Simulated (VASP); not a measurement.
Crystal: GaAgSe2.

```
Ag Se Ga
1.0
    -2.99605    2.99605    5.44150
     2.99605   -2.99605    5.44150
     2.99605    2.99605   -5.44150
Ag Se Ga
2 4 2
Direct
  0.75000 0.25000 0.50000
  0.00000 0.00000 0.00000
  0.16330 0.62500 0.03830
  0.87500 0.83670 0.46170
  0.58670 0.12500 0.96170
  0.37500 0.41330 0.53830
  0.25000 0.75000 0.50000
  0.50000 0.50000 0.00000
```

| Property | Result |
| --- | --- |
| Program | VASP 6.6.1 |
| Task | single point |
| Functional | PBE |
| Potentials or basis | VASP PAW PBE potentials, release 64 (Ag, Se, Ga_d) |
| Cutoff | 520 eV |
| k mesh | 6 × 6 × 6 |
| Occupations | fermi-dirac, width 0.05 eV |
| Spin | no spin polarisation |

On this cell: pressure 3.5 GPa; largest force 0.593 eV/Å; band gap on the k mesh 0.53 eV, direct.

The same run follows on a disturbed copy (atoms moved at random, drawn with an rms of 0.05 Å):

```
Ag Se Ga
1.0
    -2.99605    2.99605    5.44150
     2.99605   -2.99605    5.44150
     2.99605    2.99605   -5.44150
Ag Se Ga
2 4 2
Direct
  0.74943 0.25420 0.49443
  0.00655 0.00123 0.00283
  0.17191 0.62801 0.04392
  0.86294 0.82898 0.44718
  0.57958 0.13632 0.96389
  0.37484 0.41661 0.53533
  0.25939 0.75625 0.50795
  0.49877 0.49472 0.99358
```

What changes?

The energy moves by +20.9 meV/atom; pressure 4.0 GPa; largest force 1.379 eV/Å; band gap on the k mesh 0.60 eV, direct.

Forces on the atoms (eV/Å):
```
Ag   0.052  0.220 -0.103
Ag  -0.005 -0.156 -0.029
Se   0.129 -0.895 -0.199
Se   0.762  0.587  0.600
Se  -0.624  1.212 -0.205
Se  -0.612  0.128 -0.139
Ga   0.095 -0.545 -0.340
Ga   0.203 -0.550  0.415
```

Stress tensor (GPa, compression positive):
```
 4.10  0.03  1.04
 0.03  3.93 -0.46
 1.04 -0.46  3.94
```

Of two timed runs behind this (PBE single point; inputs of 8 atoms), the shorter took 7.1 min of wall time and the longer 28 min, on one MPI rank of Intel Xeon Platinum 8259CL (Skylake/Cascade Lake). Launch command: `mpirun -np 1 vasp_std > vasp.out`. The hosts were shared, so the times are rough.
